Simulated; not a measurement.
Runs of the program on InTe. The structure is cubic, space group Fm-3m (No. 225). Conventional cell: a = 6.160 Å, b = 6.160 Å, c = 6.160 Å, α = 90.00°, β = 90.00°, γ = 90.00°. Te (site symmetry m-3m) is surrounded by 6 In at 3.08 Å. In (site symmetry m-3m) is surrounded by 6 Te at 3.08 Å.

```tsv
task	level	cell	k mesh	cutoff (eV)	smearing	basis error allowed	gap on the mesh (eV)	pressure (GPa)	relaxed volume (Å³/atom)
single point	PBE	as given	8 × 8 × 8	199	gaussian 0.015 eV	0.001 eV/atom	none	3.1	-
relaxation of cell and atoms	revPBE	relaxed	8 × 8 × 8	-	fermi-dirac 0.05 eV	0.001 eV/atom	-	0.0	32.07
single point	PBE	as given	8 × 8 × 8	199	gaussian 0.022 eV	0.001 eV/atom	none	3.0	-
relaxation of cell and atoms	revPBE+D4	relaxed	8 × 8 × 8	-	fermi-dirac 0.05 eV	0.001 eV/atom	-	0.0	(b)
phonons	PBE	as given	6 × 6 × 6	215	fermi-dirac 0.05 eV	0.001 eV/atom	none	-	-
relaxation of cell and atoms	PBE	relaxed	8 × 8 × 8	-	fermi-dirac 0.05 eV	0.001 eV/atom	-	0.0	(a)
single point	PBE	as given	6 × 6 × 6	173	fermi-dirac 0.06 eV	0.003 eV/atom	none	2.9	-
```

Alike in all rows: potentials or basis all-electron LAPW, scalar-relativistic; no spin polarisation.

Q: Estimate the missing entries.

A: (a) 31.18; (b) 29.58.

Caveats: the k mesh is thin for a metal, which can move the energy by tens of meV per atom (some runs); a metal's response needs a denser mesh (some runs).

A k mesh can miss the band edges, and the runs leave out spin-orbit coupling on In, Te.

A gap of «none» marks a metal or a gap under the smearing width.

Wall-clock times: PBE single point (3 runs, 2 atoms), 5.1 to 11 s each; revPBE+D4 cell relaxation (2 atoms), 27 s; PBE cell relaxation (2 atoms), 32 s; revPBE cell relaxation (2 atoms), 36 s; PBE phonon run, 37 s. They ran on one thread of Arm Neoverse V1. The times give a sense of scale, and aren't a controlled comparison. The hosts were shared, and the program was a development build.
